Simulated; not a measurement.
# P₂W: a line through a two-coordinate scan

An exercise on one series of results from a longer session: the logs are not shown, and one member is left open.

Method: DFT PBE, scalar-relativistic, plane waves, PAW.

72 further runs of the same task are left out: 72 set aside as unsound or not needed.

**The starting structure**

The structure is orthorhombic, space group Cmc2_1 (No. 36). The conventional cell has a = 3.187 Å, b = 11.213 Å, c = 5.005 Å, α = 90.00°, β = 90.00°, γ = 90.00°. P (site symmetry m) has 1 P at 2.17 Å and 4 W at 2.49 to 2.51 Å as nearest neighbours. Around P (site symmetry m) lie 1 P at 2.17 Å and 3 W at 2.51 Å. W (site symmetry m) has 7 P at 2.49 to 2.51 Å as nearest neighbours.

Structure file:

```xyz
6
Lattice="1.5934 -5.6065 0.0000 1.5934 5.6065 0.0000 0.0000 0.0000 5.0052" Properties=species:S:1:pos:R:3 pbc="T T T"
P     1.5934   -0.7806    1.9160
P     1.5934    0.7806    4.4186
P     1.5934   -2.2627    3.5037
P     1.5934    2.2627    1.0011
W     1.5934   -4.5607    2.5034
W     1.5934    4.5607    0.0008
```

It is the result of an earlier relaxation at this level (volume 14.90 Å³/atom; gap on the mesh: none (metal)).

**The scan**

Atoms count from 1 in the order of the input.

The energy is mapped over a free internal coordinate and the cell.

The axes are (1) shift of W5 along [0 0 1], its symmetry partners moved as symmetry demands (measured in the relaxed cell): 11 values from −0.261 Å; (2) volume per atom at fixed shape: 11 values from 12.82 to 16.99 Å³.

Nothing else is relaxed (all other coordinates fixed). Energies count from the relaxed crystal. Points are written as (first, second).

Set-up of the first run:

input.yaml reads:

```yaml
crystal:
  lattice:
    - [1.5152584853, -5.3317100295, 0.0]
    - [1.5152584853, 5.3317100295, 0.0]
    - [0.0, 0.0, 4.7597952957]
  atoms:
    - { symbol: P, position: [0.5696145756, 0.4303854244, 0.3828106233] }
    - { symbol: P, position: [0.4303854244, 0.5696145756, 0.8828106233] }
    - { symbol: P, position: [0.7017865952, 0.2982134048, 0.7000215162] }
    - { symbol: P, position: [0.2982134048, 0.7017865952, 0.2000215162] }
    - { symbol: W, position: [0.906732677, 0.093267323, 0.4688801062] }
    - { symbol: W, position: [0.093267323, 0.906732677, -0.0311198938] }
basis:
  ecutwfc: 420
kpoints:
  mp_grid: { grid: [6, 6, 4] }
hamiltonian:
  xc: pbe
scf:
  occupations: { method: gaussian, width: 0.15 }
output:
  forces: true
  stress: true
  eigenvalues: true
```

Launch:

```
> dft run input.yaml --threads 4 --pin off --max-ram 8192MiB --backend cpu --events-out ev --progress --plain --runs-dir out
```

Steps of the session up to this table: The run at (−0.157 Å, 12.82 Å³); Grid point (−0.157 Å, 13.23 Å³); Point (−0.157 Å, 13.65 Å³); The run at (−0.157 Å, 14.07 Å³); Grid point (−0.157 Å, 14.49 Å³); Point (−0.157 Å, 14.90 Å³); Grid point (−0.157 Å, 15.32 Å³); Point (−0.157 Å, 15.74 Å³); The run at (−0.157 Å, 16.16 Å³); The run at (−0.157 Å, 16.57 Å³); Point (−0.157 Å, 16.99 Å³).

One of the session's tables, all rows but one given; the rest of the session is left out.

```
volume per atom at fixed shape (Å³)  energy (meV/atom)  slope (meV/atom per Å³)  pressure (GPa)  largest force on an atom (eV/Å)
                              12.82                324                     −277              44                             3.32
                              13.23                  ?                        ?               ?                                ?
                              13.65                151                     −146              23                             2.88
                              14.07                101                      −94              15                             2.67
                              14.49                 72                      −49               8                             2.48
                              14.90                 60                      −10               2                             2.30
                              15.32                 63                       23              −4                             2.12
                              15.74                 78                       51              −8                             1.96
                              16.16                105                       76             −12                             1.81
                              16.57                141                       97             −16                             1.66
                              16.99                185                      115             −18                             1.52
```

Q: Estimate the row for volume per atom at fixed shape (Å³) = 13.23 from the others.

Worked estimate for «energy (meV/atom)». A straight line through the neighbours (12.82, 324) and (13.65, 151) gives 324 + (151 − 324) × (13.23 − 12.82) / (13.65 − 12.82) = 239; a parabola fitted to 3 rows on both sides gives 226.

**Answer.** energy (meV/atom): 224; slope (meV/atom per Å³): −206; pressure (GPa): 33; largest force on an atom (eV/Å): 3.09. In «energy (meV/atom)» the line misses by +15 and the parabola by +2.

Energies count from the relaxed crystal. Slopes come from the forces (and the stress, where the cell changes), not from differences of energies.

Along the line the energy is lowest at 14.90 Å³, 60 meV/atom from the zero. The highest point computed, at 12.82 Å³, lies 265 meV/atom above the lowest. The cutoff or the k-mesh is coarse on purpose, so the map is rough. In some runs cutoff or mesh lie under the advised values, so their numbers carry a basis error.

Cost: 13 timed runs behind this (inputs of 6 atoms) needed 1.6 s to 3.9 min of wall time each (median 2 s), on 4 threads of Arm Neoverse V2. Among them: PBE single point (11 runs), 1.6 to 2.1 s each; PBE cell relaxation, 70 s. Each time covers all that its run computed. The hosts were shared, so the times are rough. The program was a development build.
